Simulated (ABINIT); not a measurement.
Crystal: NbRu.

```
Ru Nb
1.0
     2.32893   -1.63712    0.00000
     2.32893    1.63712    0.00000
    -0.01449    0.00000    4.23709
Ru Nb
1 1
Direct
  0.50000 0.50000 0.50000
  0.00000 0.00000 0.00000
```

The cell comes from a database or a generator and needn't be the stable form of this composition.

```yaml
Program: ABINIT 10.8.3 (patched build)
Task: relaxation of cell and atoms
Functional: PBEsol
Potentials_or_basis: JTH PAW PBE v2.0
Cutoff: 435 eV
k_mesh: 10 × 10 × 6
Occupations: fermi-dirac, width 0.05 eV
Spin: no spin polarisation
```

At the start: pressure -10.0 GPa; volume 16.15 Å³/atom.

Problem. How do energy, volume and symmetry change on relaxing?

Solution. Over 5 steps the energy falls by 23.6 meV/atom and the volume is 15.43 Å³/atom (-4.5 %); space group Cmmm (No. 65, to 0.05 Å).

The path:
```tsv
step	energy change (eV)	largest force (eV/Å)	pressure (GPa)	volume (Å³)
1	0.0000	0.0000	-9.98	32.31
2	-0.0413	0.0000	-3.36	31.33
3	-0.0466	0.0000	0.23	30.86
4	-0.0469	0.0000	0.11	30.86
5	-0.0471	0.0000	0.01	30.86
```

Final structure:
```yaml
crystal:
  lattice:
    - [2.28004, -1.61585, 0.00391]
    - [2.28004, 1.61585, 0.00391]
    - [-0.00706, 0.00000, 4.18843]
  atoms:
    - { symbol: Ru, position: [0.50000, 0.50000, 0.50000] }
    - { symbol: Nb, position: [0.00000, 0.00000, 0.00000] }
```

Caveat: the PAW data sets were made with another functional, which shifts forces and pressure a little.

The PBEsol cell relaxation behind this (2 atoms in its input) needed 3.8 min on one thread of AMD EPYC 9R45 (Zen 5). The command was `abinit run.abi > log 2>&1`. The host was shared with other jobs.
